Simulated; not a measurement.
## ThSiO4 — O-17 NMR of the central transition

Cell: a COD entry, ions relaxed with PBE at fixed cell.

```cif
data_ThSiO4
_symmetry_space_group_name_H-M 'I4_1/amd:1'
_symmetry_Int_Tables_number 141
_cell_length_a 7.1480
_cell_length_b 7.1480
_cell_length_c 6.3090
_cell_angle_alpha 90.000
_cell_angle_beta 90.000
_cell_angle_gamma 90.000
loop_
_atom_site_label
_atom_site_type_symbol
_atom_site_symmetry_multiplicity
_atom_site_Wyckoff_symbol
_atom_site_fract_x
_atom_site_fract_y
_atom_site_fract_z
Th Th 4 a 0.0000 0.0000 0.0000
Si Si 4 b 0.0000 0.0000 0.5000
O O 16 h 0.0000 0.1773 0.3338
```

One atom of each set is listed; the run and its k-mesh use a cell of 12 atoms with edges of 5.96, 5.96, 5.96 Å.

Computed with an electronic-structure code: DFT, PBE, plane waves and PAW, scalar-relativistic, 420 eV cutoff, Γ-centred 5×5×5 k-points, Fermi–Dirac smearing 0.02 eV.

O-17 has I = 5/2 and Q = -25.58 mb (Pyykkö 2018); at 23.5 T its Larmor frequency is ν₀ = 135.7 MHz. Only the quadrupole interaction is simulated: positions count from each site's isotropic chemical shift, and J coupling is left out, as are shift anisotropy and dipolar coupling, which fast spinning averages.

Problem. What does the O-17 spectrum (fast magic-angle spinning) show for each site?

Solution. 

| site | first shell | C_Q (MHz) | η | P_Q (MHz) | δ_QIS (ppm) | breadth (kHz) |
| --- | --- | --- | --- | --- | --- | --- |
| O | 1 Si at 1.64 Å; also 2 Th at 2.37–2.46 Å | -3.14 | 0.20 | 3.16 | -3.26 | 0.999 |

δ_QIS = −(ν_Q²/30ν₀²)[I(I+1) − 3/4](1 + η²/3) × 10⁶ ppm with ν_Q = 3|C_Q|/[2I(2I−1)]; it falls as 1/B₀² in ppm, and the breadth as 1/B₀ in kHz.

At O V_zz points along its bond to Si (within 5°).

The database positions were far from equilibrium, so the relaxed structure may not be the compound's real one.

A run of the calculation behind this (12 atoms in its input) needed 27 s on one thread of Intel Xeon 6975P-C (Granite Rapids). Launch command: `dft run input.yaml --threads 1 --pin off --max-ram 3072MiB --backend cpu --events-out ev --progress --plain --runs-dir out`. The host was shared with other jobs. The program was a development build.
